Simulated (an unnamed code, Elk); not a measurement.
## What spin–orbit coupling does to the bands of K2S

```
K S
1.0
     0.00000    3.69550    3.69550
     3.69550    0.00000    3.69550
     3.69550    3.69550    0.00000
K S
2 1
Direct
  0.25000 0.25000 0.25000
  0.75000 0.75000 0.75000
  0.00000 0.00000 0.00000
```

Atoms are numbered in the order listed.

The cell is COD entry 1011375, as deposited and not checked against the literature; nothing was relaxed.

Levels of theory: DFT, PBE, all-electron APW+lo, Dirac cores, scalar-relativistic bands (Elk 11.2.3 with local patches); DFT, PBE, all-electron APW+lo, Dirac cores, scalar-relativistic bands with second-variational spin-orbit coupling (Elk 11.2.3 with local patches).

Settings: a Γ-centred 7×7×7 k mesh, Fermi–Dirac smearing of 0.0272 eV, R·Kmax = 8 on the mean sphere radius, lmax = 10, no spin polarisation; local orbitals for empty d or f shells were added to the species files; the unnamed code's LAPW agrees with Elk's plain run of this crystal within 0.15 eV in the gap (where the two part, Elk's levels and gaps are left out).

Levels between -8 and 5 eV, each run counted from its own valence-band top. Scalar levels are listed once for both spins; with the coupling every spinor state is counted. Levels near the edges of the range can cross them.

(1) At Γ (0.000, 0.000, 0.000) the scalar-relativistic levels are -0.20 (×3), 2.40. What are they with spin–orbit coupling?

(2) At U (0.625, 0.250, 0.625) the scalar-relativistic levels are -0.55, -0.21, -0.02, 3.74. What are they with spin–orbit coupling?

(3) At W (0.500, 0.250, 0.750) the scalar-relativistic levels are -0.38 (×2), -0.01, 3.73. What are they with spin–orbit coupling?

(4) Without the coupling the gap is 2.40 eV, indirect from X (0.5, 0, 0.5) to Γ. And with it?

## Answers

(1) -0.26 (×2), -0.20 (×4), 2.38 (×2).

(2) -0.57 (×2), -0.22 (×2), -0.03 (×2), 3.73 (×2).

(3) -0.42 (×2), -0.38 (×2), -0.03 (×2), 3.71 (×2).

(4) 2.38 eV, indirect from X (0.5, 0, 0.5) to Γ.

Wall time of the runs with 3 atoms in the input: unnamed code, 19 s on one thread of Arm Neoverse V2. Each time covers all that its run computed. The hosts were shared, so the times are rough. The unnamed code was a development build.
